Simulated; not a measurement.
# LiAu: trial inputs, part 2 of 2

The task: vary one input for LiAu at random, run each variation, and where one fails, undo its changes one group at a time.

DFT PBE, scalar-relativistic, plane waves, PAW for the reference; the trials change it, as their inputs show. Earlier steps stand in the parts before.

These settings were drawn at random to show what each does; none of the numbers is a converged property of the crystal.

The input of step 2, to which the differences refer:

```yaml
crystal:
  lattice:
    - [3.08394824, 0.0, 0.0]
    - [0.0, 3.08394824, 0.0]
    - [0.0, 0.0, 3.08394824]
  atoms:
    - { symbol: Li, position: [0.0, 0.0, 0.0] }
    - { symbol: Au, position: [0.5, 0.5, 0.5] }
basis:
  ecutwfc: 420
kpoints:
  mp_grid: { grid: [6, 6, 6] }
hamiltonian:
  xc: pbe
scf:
  occupations: { method: gaussian, width: 0.1 }
output:
  forces: true
  stress: true
  eigenvalues: true
```

### Step 9. Trial 5

input.yaml: that of step 2 with these lines changed.

```diff
@@ -2,5 +2,5 @@
   lattice:
-    - [3.08394824, 0.0, 0.0]
-    - [0.0, 3.08394824, 0.0]
-    - [0.0, 0.0, 3.08394824]
+    - [3.1444331692, 0.0, 0.0]
+    - [0.0, 3.1444331692, 0.0]
+    - [0.0, 0.0, 3.1444331692]
   atoms:
```

On the command line:

```bash
$ dft run input.yaml --threads 1 --pin off --max-ram 1331MiB --backend cpu --events-out ev --progress --plain --runs-dir out
```

The program printed, cut to the lines that bear on the results:

```text
[...]
SCF converged after 6 iterations
Free energy (F): -13355.078485 eV
[...]
E sigma→0 (E₀):  -13355.076202 eV
Entropy (-TS):   -0.004565 eV (-2.283 meV/atom)
Fermi energy:    11.823560 eV
[...]
--- Forces (eV/Å), atoms counted from 1 ---
  atom   1  Li    -0.00000000    -0.00000000    -0.00000000
  atom   2  Au     0.00000000    -0.00000000    -0.00000000
[...]
--- Stress (GPa, compression-positive) ---
       -0.114062      -0.000000       0.000000
        0.000000      -0.114062       0.000000
        0.000000       0.000000      -0.114062
  P = ⅓ Tr σ = -0.1141 GPa (-1.141 kbar)
--- Band table (eV; the first three rows and the last of 20) ---
  k-point 0: bands = ["-93.2023", "-44.6229", "-44.6229", "-44.6229", "-33.5177", "4.7811", "6.9651", "6.9651", "9.0737", "9.0737", "9.0737", "18.9506", "18.9506", "18.9506", "25.1613"]
[...]
```

Run time: 1.9 s. Hardware: 1 thread of an x86-64 CPU, shared host; peak memory 0.29 GiB.

The run converges in 6 SCF iterations on 20 irreducible k-points: energy 9.96 meV per atom below the reference, pressure -0.11 GPa, no gap on the mesh.

### Step 10. Trial 6

File input.yaml:

```yaml
crystal:
  lattice:
    - [3.08394824, 0.0, 0.0]
    - [0.0, 3.08394824, 0.0]
    - [0.0, 0.0, 3.08394824]
  atoms:
    - { symbol: Li, position: [0.403, 0.269, 0.849] }
    - { symbol: Au, position: [0.903, 0.769, 1.349] }
basis:
  ecutwfc: 340
  ecutrho_ratio: 4
kpoints:
  mp_grid: { grid: [5, 1, 2] }
hamiltonian:
  xc: pbe
scf:
  occupations: { method: cold, width: 0.41 }
  mixing: { algorithm: anderson }
  max_iter: 57
output:
  forces: true
  stress: true
  eigenvalues: true
  dos: {}
magnetization:
  spin_polarized: true
  initial_magnetization: 3.0
  spin_locking: { lock_magnetization: hard }
```

On the command line:

```bash
$ dft run input.yaml --threads 1 --pin off --max-ram 1331MiB --backend cpu --events-out ev --progress --plain --runs-dir out
```

The program printed, cut to the lines that bear on the results:

```text
Warning: basis.ecutwfc = 340 eV is below the records' recommended 420 eV, and the density's cutoff is lower with it unless basis.ecutrho_ratio is high enough to keep the records' density cutoff: compare with a run at a higher cutoff
Warning: basis.ecutrho_ratio = 4 (ecutrho = 1360 eV) is below the records' recommended 1680 eV
Warning: crystal.symmetry: narrowed to the stabiliser of the k-point mesh — unitary ops 48 → 8; excluded 40 operations that carry a point of the 5×1×2 mesh (shift [0, 0, 0]) off the mesh (the run samples exactly the mesh kpoints.mp_grid names, as under crystal.symmetry.detect: false, and [...]
Warning: This run holds its total moment fixed (magnetization.spin_locking.lock_magnetization: hard) and mixes its density by anderson or broyden (scf.mixing.algorithm, typed or taken by auto). Slabs with a fixed moment have converged under broyden above another state at the same moment, [...]
Warning: output.stress: scf.convergence.dr2_threshold = 1e-7 eV (the SCF's general default) is looser than the 2e-10 eV advised for a printed stress (1e-10 eV for each atom of the cell: 2). What an SCF threshold leaves in a stress goes as its square root, and in the free energy as the [...]
Warning: RAYON_NUM_THREADS=1 ignored (pool sized by the plan → 1); use --threads N
[...]
Pseudopotentials: kind: paw
Pseudopotential: Li, paw, valence charge 3, recommended cutoff 420 eV (normal), Li.paw
[...]
this state was not tested for a lower state beside it, because cold or Methfessel-Paxton smearing, or corrected tetrahedra, fill the levels in a way that the test cannot read (fill_not_monotonic; see scf.lower_state_search)
SCF converged after 13 iterations
Magnetization: 3.0000 μB (12.5000 up, 9.5000 down)
Absolute magnetization: 3.0005 μB (∫|ρ↑−ρ↓|, with the PAW one-centre terms)
Spin contamination: 0.0017 ħ² per cell (⟨S²⟩ above its minimum at these occupations)
Per-site moments (μB) at R_I (Å): [(0.474350877851255, 1.1016957269159775), (1.4723895758257857, 1.1016957269159775)]
Free energy (F): -13348.928437 eV
[...]
E sigma→0 (E₀):  -13348.931417 eV
Entropy (-TS):   0.008940 eV (4.470 meV/atom)
Fermi energy:    14.506220 (↑ 19.929914, ↓ 9.082525) eV
Step filling:    the computed levels leave a gap of 0.0240 eV = 0.1 smearing widths at the electron count (spin ↓); against every level under it full and every level over it empty, smearing changes F+E_penalty+E_count by -9.847 meV and its σ→0 estimate by -11.805 meV through this channel's levels
[...]
--- Forces (eV/Å), atoms counted from 1 ---
  atom   1  Li     0.00000000     0.00000000     0.00000000
  atom   2  Au     0.00000000     0.00000000     0.00000000
[...]
--- Stress (GPa, compression-positive) ---
       55.028723       0.000000       0.000000
        0.000000     -27.784520       0.000000
        0.000000       0.000000      28.971904
  P = ⅓ Tr σ = 18.7387 GPa (187.387 kbar)
--- Band table (eV; the first three rows and the last of 12) ---
  k-point 0 ↑: bands = ["-94.7410", "-46.2111", "-46.0688", "-46.0052", "-31.3478", "4.4236", "5.6054", "6.1771", "7.9820", "8.0833", "8.1116", "19.2905", "19.3234", "19.3436", "25.5249", "25.6932", "28.3237"]
[...]
```

Run time: 2.9 s. Hardware: 1 thread, shared host; peak memory 0.27 GiB.

The run converges in 13 SCF iterations on 6 irreducible k-points: energy 3.06 eV per atom above the reference, pressure 18.74 GPa, no gap on the mesh, cell moment 3.00 μB. It warns that the cutoff lies under the recommended one; that the state wasn't tested for a lower one; that the mesh lowers the symmetry.

### Step 11. Trial 7

input.yaml: that of step 2 with these lines changed.

```diff
@@ -15,3 +15,5 @@
 scf:
-  occupations: { method: gaussian, width: 0.1 }
+  occupations: { method: fermi_dirac, width: 0.097 }
+  n_extra_bands: 0
+  max_iter: 67
 output:
```

On the command line:

```bash
$ dft run input.yaml --threads 1 --pin off --max-ram 1331MiB --backend cpu --events-out ev --progress --plain --runs-dir out
```

The program printed:

```text
Error: inconsistent input (scf.n_extra_bands, scf.occupations.method): n_bands = 11 leaves no empty band above the 11 bands per channel that the deck's 22 electrons occupy, and the occupations search for the Fermi level (a smearing at a finite width, or tetrahedra): a level found among occupied bands alone can fill a metal as an insulator; raise scf.n_extra_bands until at least 12 bands are solved (omitted, it auto-derives to 15) (see scf.n_extra_bands in the input reference)
```

Run time: 0.2 s. Hardware: 1 thread, shared host; peak memory 0.08 GiB.

The program refuses the input.

### Step 12. Trial 7, with the band count set back

input.yaml: that of step 11 with these lines changed.

```diff
@@ -16,3 +16,2 @@
   occupations: { method: fermi_dirac, width: 0.097 }
-  n_extra_bands: 0
   max_iter: 67
```

On the command line:

```bash
$ dft run input.yaml --threads 1 --pin off --max-ram 1331MiB --backend cpu --events-out ev --progress --plain --runs-dir out
```

The program printed, cut to the lines that bear on the results:

```text
Warning: RAYON_NUM_THREADS=1 ignored (pool sized by the plan → 1); use --threads N
[...]
Pseudopotentials: kind: paw
Pseudopotential: Li, paw, valence charge 3, recommended cutoff 420 eV (normal), Li.paw
Pseudopotential: Au, paw, valence charge 19, recommended cutoff 420 eV (normal), Au.paw
Functional definition: PBE
[...]
Crystal: 2 atoms, lattice volume = 29.331 Å³
Basis set: ecut = 420 eV, 587 PW (Γ), exchange–correlation on 48×48×48 points (8 copies of the dense FFT grid, shifted against one another)
Bands: 15, of which v1, the nominal top of the filled ones, is band 11 counted from 1 (10 counted from 0)
Symmetry: 48 space group operations
Space group: Pm-3m (ITA 221), of the structure as read, at distance tolerance 3.1e-5 Å
k-points: 20 of 216
[...]
SCF iter   1: F=—  HF=-13355.068993 eV  |F-HF|=—  |Δ(HF+E_count)|=         —  Δρ=2.41e-3  dr2=1.79e-3  ethr=1.77e-3  ⟨swp⟩=4.7  Hψ=1368  notcnv=0
[...]
SCF iter   6: F=-13355.068963 eV  HF=-13355.068963 eV  |F-HF|=3.82e-11  |Δ(HF+E_count)|=  7.15e-10  Δρ=4.16e-7  dr2=5.33e-11  ethr=6.59e-12  ⟨swp⟩=1.9  Hψ=852  notcnv=0
[...]
SCF converged after 6 iterations
Free energy (F): -13355.068963 eV
[...]
E sigma→0 (E₀):  -13355.058749 eV
Entropy (-TS):   -0.020429 eV (-10.214 meV/atom)
Fermi energy:    12.740646 eV
[...]
--- Forces (eV/Å), atoms counted from 1 ---
  atom   1  Li     0.00000000     0.00000000    -0.00000000
  atom   2  Au     0.00000000     0.00000000    -0.00000000
[...]
--- Stress (GPa, compression-positive) ---
        3.643833      -0.000000       0.000000
       -0.000000       3.643833       0.000000
       -0.000000       0.000000       3.643833
  P = ⅓ Tr σ = 3.6438 GPa (36.438 kbar)
--- Band table (eV; the first three rows and the last of 20) ---
  k-point 0: bands = ["-92.3748", "-43.7906", "-43.7906", "-43.7906", "-32.4662", "5.4266", "7.6468", "7.6468", "9.9864", "9.9864", "9.9864", "20.0897", "20.0897", "20.0897", "26.5994"]
[...]
```

Wall time 1.6 s (1 thread of an x86-64 CPU, shared host); peak memory 0.29 GiB.

The run converges in 6 SCF iterations on 20 irreducible k-points: energy 1.23 meV per atom below the reference, pressure 3.64 GPa, no gap on the mesh.

### Step 13. Summary of the trials

This closing draws on all 2 parts.

| trial | keys drawn | first outcome | set back | last run, energy against the reference (per atom) | its CPU time |
| --- | --- | --- | --- | --- | --- |
| 1 | the wavefunction cutoff | converged | none | 0.19 meV | 1.8 s |
| 2 | the occupations | converged | none | -1.30 meV | 1.8 s |
| 3 | the wavefunction cutoff, the functional | refused | the functional | -0.88 meV | 2.2 s |
| 4 | the outputs asked, the grid and accuracy keys | refused | the grid and accuracy keys | 0.00 meV | 1.6 s |
| 5 | the structure | converged | none | -9.96 meV | 1.7 s |
| 6 | the structure, the wavefunction cutoff, the k-points, the mixing, the occupations, the density cutoff, the spin settings, the task | converged | none | 3.06 eV | 2.6 s |
| 7 | the band count, the occupations | refused | the band count | -1.23 meV | 1.5 s |

Of the 7 drawn inputs in this table 4 converged at once. Energies (at zero smearing) are compared only where functional, U, dispersion, potentials, charge, fields and number of atoms are the reference's. The inputs are trials, many of them unsound on purpose. Their numbers show the effect of the settings and aren't properties of the material.
